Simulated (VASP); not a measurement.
# CaS (Fm-3m) in VASP: vibrations by perturbation theory with LDA

Aim: the vibrations by perturbation theory of CaS with LDA.

All numbers are computed with VASP 6.6.1; they aren't measurements. Logs are shortened: lines on timing, memory, paths and dates and some standing lists are left out, and cuts for length are marked.

## (1) The cell of the first run

Symmetry: Fm-3m, No. 225, cubic system. Conventional cell: a = 5.619 Å, b = 5.619 Å, c = 5.619 Å, α = 90.00°, β = 90.00°, γ = 90.00°. Within 3.7 Å of Ca (site symmetry m-3m) lie 6 S at 2.81 Å. Within 3.7 Å of S (site symmetry m-3m) lie 6 Ca at 2.81 Å.

## (2) Vibrations by perturbation theory, LDA (22.17 Å³/atom)

INCAR

```
PREC = Accurate
ENCUT = 500
EDIFF = 1E-8
ISMEAR = 0
SIGMA = 0.01
LREAL = False
LASPH = True
NELM = 120
ALGO = Normal
ISIF = 2
LWAVE = False
LCHARG = False
IBRION = 8
NSW = 1
LEPSILON = True
GGA_COMPAT = False
```

KPOINTS

```
Automatic mesh
0
Gamma
  8 8 8
```

POSCAR

```
CaS
1.0
    0.0000000000      2.8094292315      2.8094292315
    2.8094292315      0.0000000000      2.8094292315
    2.8094292315      2.8094292315      0.0000000000
Ca S
1 1
Direct
    0.0000000000      0.0000000000      0.0000000000
    0.5000000000      0.5000000000      0.5000000000
```

Potentials or basis: VASP PAW LDA potentials, release 64 (Ca_sv, S).

Command:

```
$ cat potpaw_LDA.64/Ca_sv/POTCAR potpaw_LDA.64/S/POTCAR > POTCAR
$ mpirun -np 1 vasp_std > vasp.out
```

OUTCAR:

```text
PREC = Accurate
   ENCUT = 500
   EDIFF = 1E-8
   ISMEAR = 0
   LREAL = False
   LASPH = True
   NELM = 120
   ISIF = 2
   IBRION = 8
   NSW = 1
   LEPSILON = True

 ion  position               nearest neighbor table
   1  0.000  0.000  0.000-   2 2.81   2 2.81   2 2.81   2 2.81   2 2.81   2 2.81
   2  0.500  0.500  0.500-   1 2.81   1 2.81   1 2.81   1 2.81   1 2.81   1 2.81

  LATTYP: Found a face centered cubic cell.
 ALAT       =     5.6188584630

  Lattice vectors:

 A1 = (   0.0000000000,   2.8094292315,   2.8094292315)
 A2 = (   2.8094292315,   0.0000000000,   2.8094292315)
 A3 = (   2.8094292315,   2.8094292315,   0.0000000000)

Analysis of symmetry for initial positions (statically):
=====================================================================
 Subroutine PRICEL returns:
 Original cell was already a primitive cell.

 Routine SETGRP: Setting up the symmetry group for a
 face centered cubic supercell.

 Subroutine GETGRP returns: Found 48 space group operations
 (whereof 48 operations were pure point group operations)
 out of a pool of 48 trial point group operations.

The static configuration has the point symmetry O_h .

Analysis of symmetry for dynamics (positions and initial velocities):
=====================================================================
 Subroutine PRICEL returns:
 Original cell was already a primitive cell.

 Routine SETGRP: Setting up the symmetry group for a
 face centered cubic supercell.

 Subroutine GETGRP returns: Found 48 space group operations
 (whereof 48 operations were pure point group operations)
 out of a pool of 48 trial point group operations.

The dynamic configuration has the point symmetry O_h .

 Subroutine INISYM returns: Found 48 space group operations
 (whereof 48 operations are pure point group operations),
 and found     1 'primitive' translations

[... 592 lines left out ...]
     0.00000  0.00200 -0.00000
    -0.00000 -0.00000  0.00200

 MACROSCOPIC STATIC DIELECTRIC TENSOR (including local field effects in DFT)
 ------------------------------------------------------
           5.336081     0.000000     0.000000
          -0.000000     5.336081     0.000000
          -0.000000    -0.000000     5.336081
 ------------------------------------------------------

 PIEZOELECTRIC TENSOR (including local field effects)  for field in x, y, z        (e  Angst)
          XX          YY          ZZ          XY          YZ          ZX
  --------------------------------------------------------------------------------
  x     0.00000     0.00000     0.00000     0.00000     0.00000     0.00000
  y     0.00000     0.00000     0.00000     0.00000     0.00000     0.00000
  z     0.00000     0.00000     0.00000     0.00000     0.00000     0.00000

 PIEZOELECTRIC TENSOR (including local field effects)  for field in x, y, z        (C/m^2)
          XX          YY          ZZ          XY          YZ          ZX
  --------------------------------------------------------------------------------
  x     0.00000     0.00000     0.00000     0.00000     0.00000     0.00000
  y     0.00000     0.00000     0.00000     0.00000     0.00000     0.00000
  z     0.00000     0.00000     0.00000     0.00000     0.00000     0.00000

 BORN EFFECTIVE CHARGES (including local field effects) (in |e|, cummulative output)
 ---------------------------------------------------------------------------------
 ion    1
    1     2.36269    -0.00000     0.00000
    2     0.00000     2.36269    -0.00000
    3    -0.00000    -0.00000     2.36269
 ion    2
    1    -2.36269     0.00000    -0.00000
    2    -0.00000    -2.36269     0.00000
    3     0.00000     0.00000    -2.36269

 INTERNAL STRAIN TENSOR FOR ION    2 for displacements in x,y,z  (eV/Angst):
          X           Y           Z          XY          YZ          ZX
  --------------------------------------------------------------------------------
  x     0.00000     0.00000     0.00000     0.00000     0.00000     0.00000
  y     0.00000     0.00000     0.00000     0.00000     0.00000     0.00000
  z     0.00000     0.00000     0.00000     0.00000     0.00000     0.00000

 SECOND DERIVATIVES (NOT SYMMETRIZED)
 ------------------------------------
               1X          1Y          1Z          2X          2Y          2Z
  1X    -3.466127    0.000000    0.000000    3.466127    0.000000    0.000000
  1Y     0.000000   -3.466127    0.000000    0.000000    3.466127    0.000000
  1Z     0.000000    0.000000   -3.466127    0.000000    0.000000    3.466127
  2X     3.453210    0.000000    0.000000   -3.453210    0.000000    0.000000
  2Y     0.000000    3.453210    0.000000    0.000000   -3.453210    0.000000
  2Z     0.000000    0.000000    3.453210    0.000000    0.000000   -3.453210

 Eigenvectors and eigenvalues of the dynamical matrix
 ----------------------------------------------------

   1 f  =    6.888867 THz    43.284030 2PiTHz  229.787881 cm-1    28.490053 meV
             X         Y         Z           dx          dy          dz
      0.000000  0.000000  0.000000     0.000000    0.000000   -0.667379
      2.809429  2.809429  2.809429     0.000000    0.000000    0.744719
[... 21 lines left out ...]
   6 f/i=    0.006392 THz     0.040160 2PiTHz    0.213201 cm-1     0.026434 meV
             X         Y         Z           dx          dy          dz
      0.000000  0.000000  0.000000     0.738014    0.070803    0.070197
      2.809429  2.809429  2.809429     0.661371    0.063450    0.062907

--------------------------------------------------------------------------------------------------------

 MACROSCOPIC STATIC DIELECTRIC TENSOR IONIC CONTRIBUTION
 ------------------------------------------------------
           6.583571     0.000000    -0.000000
           0.000000     6.583571    -0.000000
          -0.000000    -0.000000     6.583571
 ------------------------------------------------------

 ELASTIC MODULI CONTR FROM IONIC RELAXATION (kBar)
 Direction    XX          YY          ZZ          XY          YZ          ZX
 --------------------------------------------------------------------------------
 XX           0.0000      0.0000      0.0000      0.0000      0.0000      0.0000
 YY           0.0000      0.0000      0.0000      0.0000      0.0000      0.0000
 ZZ           0.0000      0.0000      0.0000      0.0000      0.0000      0.0000
 XY           0.0000      0.0000      0.0000      0.0000      0.0000      0.0000
 YZ           0.0000      0.0000      0.0000      0.0000      0.0000      0.0000
 ZX           0.0000      0.0000      0.0000      0.0000      0.0000      0.0000
 --------------------------------------------------------------------------------

 PIEZOELECTRIC TENSOR IONIC CONTR  for field in x, y, z        (C/m^2)
          XX          YY          ZZ          XY          YZ          ZX
  --------------------------------------------------------------------------------
  x     0.00000     0.00000     0.00000     0.00000     0.00000     0.00000
  y     0.00000     0.00000     0.00000     0.00000     0.00000     0.00000
  z     0.00000     0.00000     0.00000     0.00000     0.00000     0.00000
```

It took 5.7 min on 1 thread of Intel Xeon Platinum 8488C (Sapphire Rapids), shared host; peak memory 0.23 GiB.

Results:

- Electronic dielectric tensor (diagonal): 5.34
- Born charges (mean of the diagonal): Ca +2.36; S -2.36 e
- Highest phonon frequency at Γ, LO-TO splitting left out: 230 cm⁻¹

Phonon frequencies in cm⁻¹ (negative: imaginary):
```tsv
q point	frequencies
(0.000, 0.000, 0.000)	0 0 0 230 230 230
```

Electronic dielectric tensor:
```
5.34 0.00 0.00
0.00 5.34 0.00
0.00 0.00 5.34
```

Born effective charge tensors (e):
atom 1, Ca
```
2.36 0.00 0.00
0.00 2.36 0.00
0.00 0.00 2.36
```
atom 2, S
```
-2.36  0.00  0.00
 0.00 -2.36  0.00
 0.00  0.00 -2.36
```

Caveat: the cell stands under pressure or tension, which shifts response properties.
